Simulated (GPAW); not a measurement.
Runs of GPAW 26.7.0 on AgO. Symmetry: F-43m, No. 216, cubic system. The conventional cell has a = 4.816 Å, b = 4.816 Å, c = 4.816 Å, α = 90.00°, β = 90.00°, γ = 90.00°. Around Ag (site symmetry -43m) lie 4 O at 2.09 Å. O (site symmetry -43m) has 4 Ag at 2.09 Å as nearest neighbours. 

```tsv
task	level	potentials or basis	cell	smearing	gap on the mesh (eV)	pressure (GPa)
single point	RPBE	the program's PAW data sets (release 1.2.1) made for this functional, pw	as given	gaussian 0.05 eV	none	(a)
single point	PBE	GPAW PAW data sets (gpaw-data 1.2.1), pw	as given	fermi-dirac 0.05 eV	none	18.2
single point	LDA	the program's PAW data sets (release 1.2.1) made for this functional, pw	as given	gaussian 0.05 eV	none	5.6
single point	PBE	GPAW PAW data sets (gpaw-data 1.2.1), pw	as given	gaussian 0.1 eV	none	18.2
single point	PBE	GPAW PAW data sets (gpaw-data 1.2.1), pw	atoms moved at random, drawn with an rms of 0.05 Å	fermi-dirac 0.05 eV	none	18.3
```

Alike in all rows: no spin polarisation; k mesh 10 × 10 × 10; cutoff (eV) 800.

Question: Estimate the missing entries.

Answer: (a) 22.9.

Caveats: an odd number of electrons without spin polarisation forces a metal; a magnetic or distorted state may lie lower; so large a pressure means that the cell lies far from this level's equilibrium, or that cutoff or potentials fall short (some runs).

A k mesh can miss the band edges, and the runs leave out spin-orbit coupling on Ag.

A gap of «none» marks a metal or a gap under the smearing width.

Wall time of the runs with 2 atoms in the input: LDA single point, 17 s; RPBE single point, 19 s; PBE single point (3 runs), 17 s to 5.6 min each. They ran on one thread of Arm Neoverse V1 or Intel Xeon 6975P-C (Granite Rapids). This isn't a like-for-like benchmark. The hosts were shared with other jobs, which can slow a run.
